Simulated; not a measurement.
**Zr3Si2: a trial structure relaxed**

Aim: relax Zr3Si2 from this start, structure listed in a database for this formula (P4/mbm, No. 127), and see where it ends.

Method: DFT PBE, scalar-relativistic, plane waves, PAW.

## Step 1: The starting structure

It takes space group P4/mbm (No. 127, tetragonal). Conventional cell: a = 7.103 Å, b = 7.103 Å, c = 3.714 Å, α = 90.00°, β = 90.00°, γ = 90.00°. Zr (site symmetry m2m) is surrounded by 6 Si at 2.77 to 2.83 Å. Around Zr (site symmetry 4/m) lie 4 Si at 2.82 Å and 8 Zr at 3.21 Å. Si (site symmetry m2m) is surrounded by 1 Si at 2.45 Å and 8 Zr at 2.77 to 2.83 Å.

Structure file:

```
Zr Si
1.0
     7.10277    0.00000    0.00000
     0.00000    7.10277    0.00000
     0.00000    0.00000    3.71374
Zr Si
6 4
Direct
  0.17407 0.67407 0.50000
  0.82593 0.32593 0.50000
  0.32593 0.17407 0.50000
  0.67407 0.82593 0.50000
  0.00000 0.00000 0.00000
  0.50000 0.50000 0.00000
  0.62185 0.12185 0.00000
  0.37815 0.87815 0.00000
  0.87815 0.62185 0.00000
  0.12185 0.37815 0.00000
```

## Step 2: Quick check of gap, pressure and forces

Input file input.yaml:

```yaml
crystal:
  lattice:
    - [7.10277134, 0.0, 0.0]
    - [0.0, 7.10277134, 0.0]
    - [0.0, 0.0, 3.71373656]
  atoms:
    - { symbol: Zr, position: [0.17407467, 0.67407467, 0.5] }
    - { symbol: Zr, position: [0.82592533, 0.32592533, 0.5] }
    - { symbol: Zr, position: [0.32592533, 0.17407467, 0.5] }
    - { symbol: Zr, position: [0.67407467, 0.82592533, 0.5] }
    - { symbol: Zr, position: [0.0, 0.0, 0.0] }
    - { symbol: Zr, position: [0.5, 0.5, 0.0] }
    - { symbol: Si, position: [0.62185435, 0.12185435, 0.0] }
    - { symbol: Si, position: [0.37814565, 0.87814565, 0.0] }
    - { symbol: Si, position: [0.87814565, 0.62185435, 0.0] }
    - { symbol: Si, position: [0.12185435, 0.37814565, 0.0] }
basis:
  ecutwfc: 420
kpoints:
  mp_grid: { grid: [4, 4, 6] }
hamiltonian:
  xc: pbe
scf:
  occupations: { method: gaussian, width: 0.1 }
  lower_state_search: "off"
output:
  forces: true
  stress: true
  eigenvalues: true
```

Launch:

```bash
$ dft run input.yaml --threads 1 --pin off --max-ram 2560MiB --backend cpu --events-out ev --progress --plain --runs-dir out
```

Standard output, shortened:

```text
Warning: RAYON_NUM_THREADS=1 ignored (pool sized by the plan → 1); use --threads N
[...]
Pseudopotentials: kind: paw
Pseudopotential: Zr, paw, valence charge 12, recommended cutoff 420 eV (normal), Zr.paw
Pseudopotential: Si, paw, valence charge 4, recommended cutoff 420 eV (normal), Si.paw
Functional definition: PBE
[...]
Crystal: 10 atoms, lattice volume = 187.356 Å³
Basis set: ecut = 420 eV, 3673 PW (Γ), exchange–correlation on 96×96×50 points (8 copies of the dense FFT grid, shifted against one another)
Bands: 54, of which v1, the nominal top of the filled ones, is band 44 counted from 1 (43 counted from 0)
Symmetry: 16 space group operations
Space group: P4/mbm (ITA 127), of the structure as read, at distance tolerance 5.7e-5 Å
k-points: 24 of 96
[...]
SCF iter   1: F=—  HF=-27655.214787 eV  |F-HF|=—  |Δ(HF+E_count)|=         —  Δρ=2.82e-3  dr2=1.58e-2  ethr=1.77e-3  ⟨swp⟩=5.8  Hψ=5317  notcnv=0
[...]
SCF iter   6: F=-27655.211508 eV  HF=-27655.211508 eV  |F-HF|=5.99e-9  |Δ(HF+E_count)|=   4.26e-8  Δρ=2.72e-6  dr2=1.63e-8  ethr=1.14e-10  ⟨swp⟩=9.4  Hψ=5052  notcnv=0
[...]
SCF converged after 6 iterations
Free energy (F): -27655.211508 eV
[...]
E sigma→0 (E₀):  -27655.187744 eV
Entropy (-TS):   -0.047527 eV (-4.753 meV/atom)
Fermi energy:    13.284366 eV
[...]
--- Forces (eV/Å), atoms counted from 1 ---
  atom   1  Zr     0.02648300     0.02648300     0.00000000
  atom   2  Zr    -0.02648300    -0.02648300     0.00000000
  atom   3  Zr    -0.02648300     0.02648300     0.00000000
  atom   4  Zr     0.02648300    -0.02648300     0.00000000
  atom   5  Zr     0.00000000     0.00000000     0.00000000
  atom   6  Zr     0.00000000    -0.00000000     0.00000000
  atom   7  Si     0.04482352     0.04482352     0.00000000
  atom   8  Si    -0.04482352    -0.04482352     0.00000000
[...]
--- Stress (GPa, compression-positive) ---
        0.189629       0.000000       0.000000
        0.000000       0.189629       0.000000
        0.000000       0.000000      -0.258244
  P = ⅓ Tr σ = 0.0403 GPa (0.403 kbar)
--- Band table (eV; the first three rows and the last of 24) ---
[...]
```

Run time: 17 s. Hardware: 1 thread of Arm Neoverse V1, shared host; peak memory 0.5 GiB.

From the probe: pressure 0.0 GPa, largest force 0.06 eV/Å, gap on this mesh none (metal). By this gap the next run takes a mesh of 6×6×10.

## Step 3: The relaxation

input.yaml, as its differences from that of step 2:

```diff
@@ -19,3 +19,3 @@
 kpoints:
-  mp_grid: { grid: [4, 4, 6] }
+  mp_grid: { grid: [6, 6, 10] }
 hamiltonian:
@@ -24,3 +24,2 @@
   occupations: { method: gaussian, width: 0.1 }
-  lower_state_search: "off"
 output:
@@ -29 +28,6 @@
   eigenvalues: true
+relax:
+  adjacent_minimum: "off"
+  f_tol: 0.01
+  max_steps: 80
+  cell: { stress_tol: 0.05 }
```

Launch:

```bash
$ dft run input.yaml --threads 1 --pin off --max-ram 2560MiB --backend cpu --events-out ev --progress --plain --runs-dir out
```

Standard output:

```text
Warning: RAYON_NUM_THREADS=1 ignored (pool sized by the plan → 1); use --threads N
Engine: dft, aarch64-unknown-linux-gnu
[... 4 set-up lines as earlier in the session ...]
  parameter kappa = 0.804
  parameter beta = 0.06672455060314922
  exchange = pbe_x(kappa = kappa, mu = beta*pi^2/3)
  correlation = pbe_c(beta = beta)
Crystal: 10 atoms, lattice volume = 187.356 Å³
Basis set: ecut = 420 eV, 3673 PW (Γ), exchange–correlation on 96×96×50 points (8 copies of the dense FFT grid, shifted against one another)
Bands: 54, of which v1, the nominal top of the filled ones, is band 44 counted from 1 (43 counted from 0)
[... 2 set-up lines as earlier in the session ...]
k-points: 60 of 360
Non-local potential: Zr, projectors of the file, l = 0: 3, l = 1: 2, l = 2: 2, l = 3: 2
Non-local potential: Si, projectors of the file, l = 0: 2, l = 1: 2, l = 2: 2
PAW form: soft (Blöchl's): semilocal exchange-correlation on the pseudo side does not see the compensation charge
PAW one-centre angular grid: Zr, 590 points (default); XC on 64 Gauss nodes
PAW one-centre angular grid: Si, 110 points (default); XC on 64 Gauss nodes
Initial density: superposition of atomic densities (neutral atoms: chi_scale 0, normalization atom), corrected by the library's trained network
Initial wavefunctions: pseudopotential atomic-orbital guess
Functional: x = pbe(κ = 0.804, μ = 0.2195149727645171), c = pbe(β = 0.06672455060314922)
SCF iter   1: F=—  HF=-27655.234515 eV  |F-HF|=—  |Δ(HF+E_count)|=         —  Δρ=2.63e-3  dr2=1.27e-2  ethr=1.77e-3  ⟨swp⟩=6.0  Hψ=13343  notcnv=0
preconditioner: auto → Kerker (q_TF=auto, 2.405 Å⁻¹)  [metal: Δε(μ)=0.014 eV  Ē_g=4.997 eV  σ=0.100 eV  W_gap=0.08  n_scr=38 (ndim 8)  ℏωp=17.2 eV  f_vac=0.000  D(μ)=7.91/eV (n_scr^D=70)]
SCF iter   2: F=—  HF=-27655.232259 eV  |F-HF|=—  |Δ(HF+E_count)|=   2.26e-3  Δρ=1.46e-3  dr2=3.36e-3  ethr=1.44e-5  ⟨swp⟩=2.0  Hψ=6251  notcnv=0
SCF iter   3: F=—  HF=-27655.232341 eV  |F-HF|=—  |Δ(HF+E_count)|=   8.17e-5  Δρ=6.22e-4  dr2=7.15e-4  ethr=3.82e-6  ⟨swp⟩=1.6  Hψ=3151  notcnv=0
SCF iter   4: F=—  HF=-27655.232318 eV  |F-HF|=—  |Δ(HF+E_count)|=   2.31e-5  Δρ=6.76e-5  dr2=7.82e-6  ethr=8.13e-7  ⟨swp⟩=2.4  Hψ=4517  notcnv=0
SCF iter   5: F=—  HF=-27655.232360 eV  |F-HF|=—  |Δ(HF+E_count)|=   4.26e-5  Δρ=1.19e-5  dr2=3.33e-7  ethr=8.89e-9  ⟨swp⟩=2.0  Hψ=4544  notcnv=0
SCF iter   6: F=-27655.232360 eV  HF=-27655.232360 eV  |F-HF|=8.27e-9  |Δ(HF+E_count)|=   1.83e-8  Δρ=2.40e-6  dr2=1.58e-8  ethr=1.14e-10  ⟨swp⟩=9.3  Hψ=12108  notcnv=0
SCF 1 converged in 6 iterations: F = -27655.232360 eV  dr2 = 1.58e-8
relax step   1: F+E_penalty+E_count = -27655.23236043 eV  Δ(F+E_penalty+E_count) = +0.000e0 eV  max|allowed force component| = 5.574e-2 eV/Å  Δτ_max = 0.0000 Å  P = +0.124 GPa  Ω = 187.356 Å³  (6 SCF iters, dr2 threshold 1.00e-7 eV, accepted)
Crystal: 10 atoms, lattice volume = 187.340 Å³
Basis set: ecut = 420 eV, 3649 PW (Γ), exchange–correlation on 96×96×50 points (8 copies of the dense FFT grid, shifted against one another)
Initial density: handed on by an earlier stage of this run
Initial wavefunctions: those handed on with the density
iter 1 solved again at ethr=6.29e-6 eV; its pass at ethr=3.10e-3 eV (dr2=5.54e-3 eV) is discarded
SCF iter   1: F=—  HF=-27655.235061 eV  |F-HF|=—  |Δ(HF+E_count)|=         —  Δρ=1.23e-3  dr2=5.79e-3  ethr=6.29e-6  ⟨swp⟩=1.9  Hψ=15110  notcnv=0
preconditioner: auto → Kerker (q_TF=auto, 2.405 Å⁻¹)  [metal: Δε(μ)=0.004 eV  Ē_g=4.999 eV  σ=0.100 eV  W_gap=0.02  n_scr=38 (ndim 8)  ℏωp=17.2 eV  f_vac=0.000  D(μ)=7.27/eV (n_scr^D=70)]
SCF iter   2: F=—  HF=-27655.234051 eV  |F-HF|=—  |Δ(HF+E_count)|=   1.01e-3  Δρ=7.14e-4  dr2=1.93e-3  ethr=6.29e-6  ⟨swp⟩=1.3  Hψ=3316  notcnv=0
SCF iter   3: F=—  HF=-27655.233563 eV  |F-HF|=—  |Δ(HF+E_count)|=   4.88e-4  Δρ=9.66e-5  dr2=2.65e-5  ethr=2.19e-6  ⟨swp⟩=2.0  Hψ=4343  notcnv=0
SCF iter   4: F=—  HF=-27655.233579 eV  |F-HF|=—  |Δ(HF+E_count)|=   1.56e-5  Δρ=3.38e-5  dr2=4.00e-6  ethr=3.01e-8  ⟨swp⟩=2.0  Hψ=4396  notcnv=0
SCF iter   5: F=-27655.233578 eV  HF=-27655.233578 eV  |F-HF|=8.79e-8  |Δ(HF+E_count)|=   6.08e-7  Δρ=9.82e-6  dr2=2.24e-7  ethr=5.11e-10  ⟨swp⟩=5.2  Hψ=13779  notcnv=0
SCF 2 converged in 5 iterations: F = -27655.233578 eV  dr2 = 2.24e-7
relax step   2: F+E_penalty+E_count = -27655.23357786 eV  Δ(F+E_penalty+E_count) = -1.217e-3 eV  max|allowed force component| = 3.677e-2 eV/Å  Δτ_max = 0.0077 Å  P = -0.057 GPa  Ω = 187.340 Å³  energy of the carried Pulay correction = +2.541e-6 eV  (5 SCF iters, dr2 threshold 4.49e-7 eV, accepted)
Crystal: 10 atoms, lattice volume = 187.449 Å³
iter 1 solved again at ethr=1.63e-6 eV; its pass at ethr=3.10e-3 eV (dr2=1.43e-3 eV) is discarded
SCF iter   1: F=—  HF=-27655.236039 eV  |F-HF|=—  |Δ(HF+E_count)|=         —  Δρ=6.79e-4  dr2=1.55e-3  ethr=1.63e-6  ⟨swp⟩=2.1  Hψ=14558  notcnv=0
preconditioner: auto → Kerker (q_TF=auto, 2.405 Å⁻¹)  [metal: Δε(μ)=0.012 eV  Ē_g=4.999 eV  σ=0.100 eV  W_gap=0.07  n_scr=38 (ndim 8)  ℏωp=17.2 eV  f_vac=0.000  D(μ)=7.68/eV (n_scr^D=70)]
SCF iter   2: F=—  HF=-27655.235804 eV  |F-HF|=—  |Δ(HF+E_count)|=   2.34e-4  Δρ=3.90e-4  dr2=4.79e-4  ethr=1.63e-6  ⟨swp⟩=1.0  Hψ=3244  notcnv=0
SCF iter   3: F=—  HF=-27655.235682 eV  |F-HF|=—  |Δ(HF+E_count)|=   1.23e-4  Δρ=5.64e-5  dr2=1.49e-5  ethr=5.44e-7  ⟨swp⟩=2.0  Hψ=4248  notcnv=0
SCF iter   4: F=—  HF=-27655.235736 eV  |F-HF|=—  |Δ(HF+E_count)|=   5.40e-5  Δρ=1.86e-5  dr2=9.06e-7  ethr=1.70e-8  ⟨swp⟩=2.0  Hψ=4308  notcnv=0
SCF iter   5: F=-27655.235735 eV  HF=-27655.235735 eV  |F-HF|=3.82e-8  |Δ(HF+E_count)|=   1.88e-7  Δρ=6.45e-6  dr2=8.89e-8  ethr=2.69e-10  ⟨swp⟩=6.2  Hψ=12167  notcnv=0
SCF 3 converged in 5 iterations: F = -27655.235735 eV  dr2 = 8.89e-8
relax step   3: F+E_penalty+E_count = -27655.23573529 eV  Δ(F+E_penalty+E_count) = -2.157e-3 eV  max|allowed force component| = 1.065e-2 eV/Å  Δτ_max = 0.0082 Å  P = -0.041 GPa  Ω = 187.449 Å³  energy of the carried Pulay correction = -1.507e-5 eV  (5 SCF iters, dr2 threshold 2.37e-7 eV, accepted)
Crystal: 10 atoms, lattice volume = 187.385 Å³
iter 1 solved again at ethr=9.17e-8 eV; its pass at ethr=3.10e-3 eV (dr2=8.07e-5 eV) is discarded
SCF iter   1: F=—  HF=-27655.235761 eV  |F-HF|=—  |Δ(HF+E_count)|=         —  Δρ=1.10e-4  dr2=8.27e-5  ethr=9.17e-8  ⟨swp⟩=1.5  Hψ=11741  notcnv=0
preconditioner: auto → Kerker (q_TF=auto, 2.405 Å⁻¹)  [metal: Δε(μ)=0.006 eV  Ē_g=4.998 eV  σ=0.100 eV  W_gap=0.03  n_scr=38 (ndim 8)  ℏωp=17.2 eV  f_vac=0.000  D(μ)=7.62/eV (n_scr^D=70)]
SCF iter   2: F=—  HF=-27655.235802 eV  |F-HF|=—  |Δ(HF+E_count)|=   4.08e-5  Δρ=5.66e-5  dr2=1.75e-5  ethr=9.17e-8  ⟨swp⟩=1.5  Hψ=3302  notcnv=0
SCF iter   3: F=—  HF=-27655.235799 eV  |F-HF|=—  |Δ(HF+E_count)|=   3.42e-6  Δρ=1.43e-5  dr2=1.25e-6  ethr=1.99e-8  ⟨swp⟩=2.0  Hψ=4191  notcnv=0
SCF iter   4: F=—  HF=-27655.235798 eV  |F-HF|=—  |Δ(HF+E_count)|=   4.46e-7  Δρ=3.41e-6  dr2=2.10e-8  ethr=1.42e-9  ⟨swp⟩=2.0  Hψ=4331  notcnv=0
SCF iter   5: F=-27655.235798 eV  HF=-27655.235798 eV  |F-HF|=2.55e-10  |Δ(HF+E_count)|=   1.86e-9  Δρ=6.01e-7  dr2=7.70e-10  ethr=8.06e-12  ⟨swp⟩=4.3  Hψ=10199  notcnv=0
SCF 4 converged in 5 iterations: F = -27655.235798 eV  dr2 = 7.70e-10
relax step   4: F+E_penalty+E_count = -27655.23579826 eV  Δ(F+E_penalty+E_count) = -6.297e-5 eV  max|allowed force component| = 3.196e-3 eV/Å  Δτ_max = 0.0011 Å  P = +0.003 GPa  Ω = 187.385 Å³  energy of the carried Pulay correction = -4.785e-6 eV  (5 SCF iters, dr2 threshold 7.09e-9 eV, accepted)
Initial wavefunctions: pseudopotential atomic-orbital guess (no wavefunctions were taken with the density)
iter 1 solved again at ethr=3.06e-7 eV; its pass at ethr=3.10e-3 eV (dr2=2.70e-4 eV) is discarded
SCF iter   1: F=—  HF=-27655.235759 eV  |F-HF|=—  |Δ(HF+E_count)|=         —  Δρ=7.24e-6  dr2=1.63e-8  ethr=3.06e-7  ⟨swp⟩=3.0  Hψ=20822  notcnv=0
eigensolver tolerance schedule: the retry pair's looser diagonalisation over-reported the residual by 16527.30 of it (diagonalisation noise at an unbounded share of the residual, at the tolerance the schedule requests for it); recorded, not acted on — ethr = c·dr2/N_el stays at c = 1.0e-1
preconditioner: auto → Kerker (q_TF=auto, 2.405 Å⁻¹)  [metal: Δε(μ)=0.006 eV  Ē_g=4.998 eV  σ=0.100 eV  W_gap=0.03  n_scr=38 (ndim 8)  ℏωp=17.2 eV  f_vac=0.000  D(μ)=7.63/eV (n_scr^D=70)]
SCF iter   2: F=—  HF=-27655.235812 eV  |F-HF|=—  |Δ(HF+E_count)|=   5.25e-5  Δρ=3.73e-6  dr2=5.34e-9  ethr=1.85e-11  ⟨swp⟩=3.0  Hψ=8468  notcnv=0
SCF iter   3: F=—  HF=-27655.235812 eV  |F-HF|=—  |Δ(HF+E_count)|=   1.93e-8  Δρ=1.99e-6  dr2=1.37e-9  ethr=6.07e-12  ⟨swp⟩=2.2  Hψ=4395  notcnv=0
SCF iter   4: F=-27655.235812 eV  HF=-27655.235812 eV  |F-HF|=7.28e-12  |Δ(HF+E_count)|=   7.59e-9  Δρ=1.03e-7  dr2=2.48e-11  ethr=1.00e-12  ⟨swp⟩=4.7  Hψ=12666  notcnv=0
SCF 5 converged in 4 iterations: F = -27655.235812 eV  dr2 = 2.48e-11
relax step   5: F+E_penalty+E_count = -27655.23581193 eV  Δ(F+E_penalty+E_count) = -1.367e-5 eV  max|allowed force component| = 3.201e-3 eV/Å  Δτ_max = 0.0000 Å  P = +0.003 GPa  Ω = 187.385 Å³  stress off target by 5.30e-3 GPa  SCF on the basis re-selected at this cell (its energy is not comparable with the rows above)  (4 SCF iters)
basis re-selected at this cell: Δ(F+E_penalty+E_count) = -1.367e-5 eV, ΔP = -0.000 GPa vs the last step (what re-selecting the basis moved, of the pressure what is left beyond the Pulay correction that the steps carried, after the strain that the cell walked since its last selection, with what the two solves' SCF thresholds leave and, on support functions, any second-order correction that the steps lacked; it is no measure of the basis error at this ecutwfc). This SCF's stress stands 5.30e-3 GPa from its target on what of the cell is left free (relax.cell.stress_tol is 5.00e-2 GPa) and its largest allowed force component is 3.20e-3 eV/Å (relax.f_tol is 1.00e-2 eV/Å): within both
SCF converged after 4 iterations
Free energy (F): -27655.235812 eV
Harris-Foulkes:  -27655.235812 eV  (|F-HF|=7.28e-12)
Internal energy: -27655.197651 eV  (E = F + TS)
E sigma→0 (E₀):  -27655.216731 eV
Entropy (-TS):   -0.038161 eV (-3.816 meV/atom)
Fermi energy:    13.292674 eV
--- Per-component energies (eV) ---
  E_band       = -486.583100
  E_kinetic    = 2169.631059
  E_local      = -3957.122256  (includes V_loc(G=0)·N_el)
  E_nonlocal   = 580.609597
  E_hartree    = 1277.584395
  E_xc         = -1198.662019
  E_vxc        = -1343.368208  (∫ρ·V_xc dr)
  E_paw        = -19774.840463  (= ΣΔE_a)
  E_vpaw       = -491.502067  (= ΣTr[D̂ρ^β])
  E_aug_tail   = 0.000175  (compensation charges beyond the density's cutoff)
  E_ewald      = -6752.398138
  E_smearing   = -0.038161  (= −TS)
  E_closure    = 0.000000  (closes the sum)
  Σ components = -27655.235812   (vs F -27655.235812, Δ=0.00e0)
--- Forces (eV/Å), atoms counted from 1 ---
  atom   1  Zr     0.00185099     0.00185099    -0.00000000
  atom   2  Zr    -0.00185099    -0.00185099     0.00000000
  atom   3  Zr    -0.00185099     0.00185099    -0.00000000
  atom   4  Zr     0.00185099    -0.00185099     0.00000000
  atom   5  Zr     0.00000000    -0.00000000     0.00000000
  atom   6  Zr     0.00000000     0.00000000    -0.00000000
  atom   7  Si     0.00320059     0.00320059     0.00000000
  atom   8  Si    -0.00320059    -0.00320059    -0.00000000
  atom   9  Si    -0.00320059     0.00320059    -0.00000000
  atom  10  Si     0.00320059    -0.00320059     0.00000000
  max |Σ_I F_I| component: 3.47e-18 eV/Å
--- Stress (GPa, compression-positive) ---
        0.005296       0.000000       0.000000
        0.000000       0.005296       0.000000
        0.000000       0.000000      -0.002906
  P = ⅓ Tr σ = 0.0026 GPa (0.026 kbar)
--- Band table (eV; the first three rows and the last of 60) ---
  k-point 0: bands = ["-35.1064", "-35.0651", "-35.0644", "-35.0644", "-34.9465", "-34.9200", "-13.4175", "-13.4175", "-13.3332", "-13.2417", "-13.1885", "-13.1695", "-13.1695", "-13.1440", "-13.1174", "-13.1174", "-13.1170", "-13.0261", "-12.9925", "-12.9925", "-12.9089", "-12.8078", "-12.7667", "-12.7667", "3.2133", "4.5998", "6.4320", "6.4320", "8.7676", "9.7887", "10.0805", "10.0805", "10.1942", "10.7251", "11.1162", "11.1775", "12.1568", "12.1568", "12.1983", "12.7452", "12.7452", "12.7922", "13.0452", "13.2118", "14.1722", "14.3468", "14.5576", "14.5576", "15.0123", "15.4809", "15.6000", "15.6000", "15.7380", "15.9410"]
  k-point 1: bands = ["-35.1034", "-35.0643", "-35.0635", "-35.0635", "-34.9457", "-34.9215", "-13.4023", "-13.4023", "-13.3298", "-13.2544", "-13.2108", "-13.2108", "-13.1854", "-13.1846", "-13.1324", "-13.1135", "-13.1135", "-13.0245", "-12.9657", "-12.9657", "-12.8770", "-12.8271", "-12.7811", "-12.7811", "3.3266", "4.5930", "6.5036", "6.5036", "8.8701", "9.7836", "10.1434", "10.1434", "10.1515", "10.7923", "10.9960", "11.1007", "11.8969", "11.8969", "12.2989", "12.3355", "12.7525", "12.7849", "12.7849", "13.7965", "14.0181", "14.6376", "14.6376", "14.6838", "14.9781", "14.9781", "15.0903", "15.6374", "16.0370", "16.0370"]
  k-point 2: bands = ["-35.0953", "-35.0621", "-35.0614", "-35.0614", "-34.9437", "-34.9255", "-13.3620", "-13.3620", "-13.3210", "-13.2875", "-13.2875", "-13.2805", "-13.2675", "-13.1826", "-13.1725", "-13.1042", "-13.1042", "-13.0205", "-12.9221", "-12.9221", "-12.8759", "-12.8228", "-12.8228", "-12.8195", "3.6476", "4.5680", "6.6969", "6.6969", "9.1690", "9.6849", "9.9999", "10.2701", "10.2701", "10.4799", "10.9406", "10.9772", "11.4901", "11.4901", "12.0767", "12.5745", "12.6912", "12.6912", "12.8892", "13.2308", "14.2643", "14.2643", "14.6308", "14.7155", "14.7155", "15.4177", "15.6287", "15.6287", "15.6454", "15.8769"]
  k-point 59: bands = ["-35.0639", "-35.0639", "-35.0557", "-35.0557", "-34.9387", "-34.9387", "-13.4755", "-13.4755", "-13.3329", "-13.3329", "-13.2741", "-13.2741", "-13.2330", "-13.2330", "-13.0824", "-13.0824", "-13.0698", "-13.0698", "-13.0513", "-13.0513", "-12.8676", "-12.8676", "-12.8078", "-12.8078", "4.8465", "4.8465", "6.6127", "6.6127", "8.9937", "8.9937", "10.2690", "10.2690", "10.5943", "10.5943", "10.6572", "10.6572", "11.7175", "11.7175", "12.0673", "12.0673", "12.5814", "12.5814", "12.6573", "12.6573", "12.6861", "12.6861", "15.1722", "15.1722", "16.6324", "16.6324", "16.6732", "16.6732", "16.7375", "16.7375"]
--- Relaxed structure (4 steps of the walk, 4 accepted, 1 SCFs on fresh bases) ---
  F+E_penalty+E_count = -27655.23581193 eV   max|allowed force component| = 3.201e-3 eV/Å   (the final SCF, on the basis selected at the relaxed cell)
  cell:  # Å, volume = 187.3852 Å³
    - [7.121462669778518, 3.5859480328869895e-34, 0.0]
    - [3.660655283572135e-34, 7.121462669778518, 0.0]
    - [0.0, 0.0, 3.694851116371909]
  atoms:
    - { symbol: Zr, position: [0.17413097040631487, 0.674130970406315, 0.5000000000000001] }
    - { symbol: Zr, position: [0.825869029593685, 0.3258690295936852, 0.5000000000000001] }
    - { symbol: Zr, position: [0.3258690295936852, 0.17413097040631487, 0.5000000000000001] }
    - { symbol: Zr, position: [0.674130970406315, 0.825869029593685, 0.5000000000000001] }
    - { symbol: Zr, position: [-7.02166767687797e-20, 1.5264494949734574e-21, 0.0] }
    - { symbol: Zr, position: [0.49999999999999994, 0.49999999999999994, 0.0] }
    - { symbol: Si, position: [0.6224060997177546, 0.12240609971775479, 0.0] }
    - { symbol: Si, position: [0.3775939002822452, 0.8775939002822454, 0.0] }
    - { symbol: Si, position: [0.8775939002822454, 0.6224060997177546, 0.0] }
    - { symbol: Si, position: [0.12240609971775479, 0.3775939002822452, 0.0] }
```

Wall time 4 min (1 thread of Arm Neoverse V1, shared host); peak memory 0.7 GiB.

Step by step:

```csv
step,energy from step 1 (eV/cell),largest force component (eV/Å),pressure (GPa),volume (Å³)
1,0.0000,0.0557,0.12,187.36
2,-0.0012,0.0368,-0.06,187.34
3,-0.0034,0.0107,-0.04,187.45
4,-0.0034,0.0032,0.00,187.39
5,-0.0035,0.0032,0.00,187.39
```

Step 1 is the start. Step 5 repeats the geometry before it on a plane-wave basis chosen anew for that cell, so its energy need not be comparable with the rows above.

|  | before | after | change |
| --- | --- | --- | --- |
| a (Å) | 7.103 | 7.121 | +0.3 % |
| b (Å) | 7.103 | 7.121 | +0.3 % |
| c (Å) | 3.714 | 3.695 | -0.5 % |
| volume (Å³/atom) | 18.74 | 18.74 | 0.0 % |
| shortest distance (Å) | 2.448 | 2.466 | +0.7 % |
| space group (0.01 Å) | P4/mbm | P4/mbm | same |

The run keeps the 16 symmetry operations of the start, so it could not have lowered the symmetry.

(Part 1 of 2 ends here.)
